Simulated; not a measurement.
**MgAu: pressure against volume**

MgAu, Pm-3m, a = 3.258 Å. The structure is a COD entry; whether it is the stable form wasn't checked. The program: PBEsol, PAW, 420 eV, Γ-centred 14×14×14 mesh on 2 atoms, Gaussian smearing 0.10 eV; no spin polarisation. Symmetry fixes shape and atoms, so the cell is only scaled; pressure is positive in compression.

```
V (Å³/atom) P (GPa)
     15.216        ?
     15.735    11.05
     16.253     6.72
     16.772     3.09
     17.291     0.04
     17.810    -2.53
     18.328    -4.67
     19.020    -7.01
```

**Question.** Take V0 = 17.291 Å³/atom, count pressures from its P0 = 0.04 GPa, fit the third-order Birch–Murnaghan form to the other rows, and predict the missing pressure.

**Answer.** With the Eulerian strain f = ½[(V0/V)^(2/3) − 1] and y = (P − P0)/[3f(1 + 2f)^(5/2)], the form is the line y = B0 + 1.5 B0 (B0′ − 4) f. Rows (f, y): 0.03244, 96.7; 0.02107, 95.3; 0.01026, 94.2; -0.00976, 92.2; -0.01904, 90.9; -0.03078, 89.5. Means f = 0.0006983, y = 93.133; Σ(Δf)² = 0.003004, ΣΔfΔy = 0.3358; the slope is their ratio. y = 93.06 + 111.8 f GPa, so B0 = 93.1 GPa and B0′ = 4 + 2 × (111.8)/(3 × 93.06) = 4.80. At V = 15.216, f = 0.04448, y = 98.03 and P = 16.23 GPa. The run gave 16.22 GPa, so the fit is 0.01 GPa too high, within twice the rms miss on the fitted rows (0.006 GPa).

Spin–orbit coupling is left out, which can shift energies with elements as heavy as these.

Wall-clock times with 2 atoms in the input, where recorded: PBEsol single point (7 runs), 4.3 to 5.7 s each; PBEsol cell relaxation, 14 s. They ran on one thread of Arm Neoverse V1. Launch command of the longest: `dft run input.yaml --threads 1 --pin off --max-ram 3072MiB --backend cpu --events-out ev --progress --plain --runs-dir out`. The times give a sense of scale, and aren't a controlled comparison. The hosts were shared, and the program was a development build.
